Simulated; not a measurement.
## Calculated ⁸¹Br NMR of the central transition for CsSnBr₃

Cell: a Materials Project structure (computed, not necessarily an observed phase).

Space group Pnma (No. 62); a = 8.2297, b = 11.7138, c = 8.1225 Å.

| site | Wyckoff | site symmetry | x | y | z |
| --- | --- | --- | --- | --- | --- |
| Cs | 4c | .m. | 0.4616 | 0.2500 | 0.5076 |
| Sn | 4b | -1 | 0.0000 | 0.5000 | 0.5000 |
| Br9 | 4c | .m. | 0.9939 | 0.7500 | 0.5471 |
| Br11 | 8d | 1 | 0.2087 | 0.0241 | 0.7921 |

One atom of each set is listed.

Method: Kohn–Sham DFT, PBE, plane waves and PAW, scalar-relativistic, 420 eV cutoff, Γ-centred 4×3×4 k-points, Fermi–Dirac smearing 0.02 eV.

⁸¹Br has I = 3/2 and Q = 257.9 mb (Pyykkö 2018); at 35.2 T its Larmor frequency is ν₀ = 406.2 MHz. Only the quadrupole interaction is simulated: positions count from each site's isotropic chemical shift, and shift anisotropy, dipolar and J coupling are left out.

(1) Simulate the second-order pattern (static powder, Gaussian broadening 400 kHz) of site Br9 (2 Sn at 2.95 Å, angle 165°).

Answers

(1) The calculation gives C_Q = 150 MHz and η = 0.05, so ν_Q = 75.0 MHz and the centre of gravity lies at -3409 ppm (-1384 kHz).

| offset (kHz) | height |
| --- | --- |
| -5264.6 | 1 |
| -4900.9 | 34 |
| -4537.1 | 100 |
| -4173.3 | 96 |
| -3809.6 | 66 |
| -3445.8 | 55 |
| -3082.0 | 48 |
| -2718.3 | 44 |
| -2354.5 | 42 |
| -1990.7 | 40 |
| -1627.0 | 39 |
| -1263.2 | 38 |
| -899.4 | 37 |
| -535.7 | 37 |
| -171.9 | 36 |
| 191.9 | 30 |
| 555.6 | 31 |
| 919.4 | 33 |
| 1283.2 | 36 |
| 1646.9 | 42 |
| 2010.7 | 56 |
| 2374.5 | 85 |
| 2738.2 | 43 |
| 3102.0 | 2 |

At Br9 V_zz points along the line of its two bonds (within 1°).

With ν_Q/ν₀ up to 0.18, terms beyond second order are no longer negligible.

Without spin–orbit coupling (the program notes it for Sn) the gradients can shift by some per cent, and by up to a factor of two, as the program warns.

Hardware: 1 thread of Arm Neoverse V1 (aarch64; 8 cores open to the job, memory cap 2.5 GiB, no GPU), a shared host with a load of 0.5 a core. Wall time 2.7 min, CPU time 2.7 min, peak memory 1.6 GiB.
